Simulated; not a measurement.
The system is SrPd.

```xyz
4
Lattice="2.1262 -5.6697 0.0000 2.1262 5.6697 0.0000 0.0000 0.0000 4.5218" Properties=species:S:1:pos:R:3 pbc="T T T"
Pd    2.1262    0.8005    1.1305
Pd    2.1262   -0.8005    3.3914
Sr    2.1262    4.0900    1.1305
Sr    2.1262   -4.0900    3.3914
```

The cell comes from a database or a generator and needn't be the stable form of this composition.

```yaml
Program: an electronic-structure code
Task: single point
Functional: PBE
Potentials_or_basis: built-in PAW
Cutoff: "420 eV (not typed: the program's choice for these potentials)"
k_mesh: 7 × 7 × 6
Occupations: fermi-dirac, width 0.05 eV
Spin: no spin polarisation
```

On this cell: pressure 0.9 GPa; largest force 0.099 eV/Å; band gap on the k mesh none (metal or under the smearing width).

The same run follows on a disturbed copy (atoms moved at random, drawn with an rms of 0.05 Å):

```
Pd Sr
1.0
     2.12616   -5.66968    0.00000
     2.12616    5.66968    0.00000
     0.00000    0.00000    4.52184
Pd Sr
2 2
Direct
  0.42210 0.57005 0.25036
  0.56375 0.42104 0.74305
  0.15050 0.86143 0.25048
  0.87109 0.14844 0.76098
```

Task: What changes?

Result: The energy (extrapolated to zero smearing) moves by +4.7 meV/atom; pressure 0.7 GPa; largest force 0.249 eV/Å; band gap on the k mesh none (metal or under the smearing width).

Forces in eV/Å, atoms in the order of the input:
```
Pd   0.111 -0.105 -0.012
Pd   0.143 -0.064  0.135
Sr  -0.094  0.230  0.010
Sr  -0.160 -0.062 -0.133
```

Stress tensor (GPa, compression positive):
```
 0.79 -0.05  0.04
-0.05  0.60 -0.10
 0.04 -0.10  0.68
```

Of two timed runs behind this (PBE single point; inputs of 4 atoms), the shorter took 6.7 s of wall time and the longer 28 s, on 2 threads of Arm Neoverse V1. Launch command: `dft run input.yaml --threads 2 --pin off --max-ram 5120MiB --backend cpu --events-out ev --progress --plain --runs-dir out`. The hosts were shared, and the program was a development build.
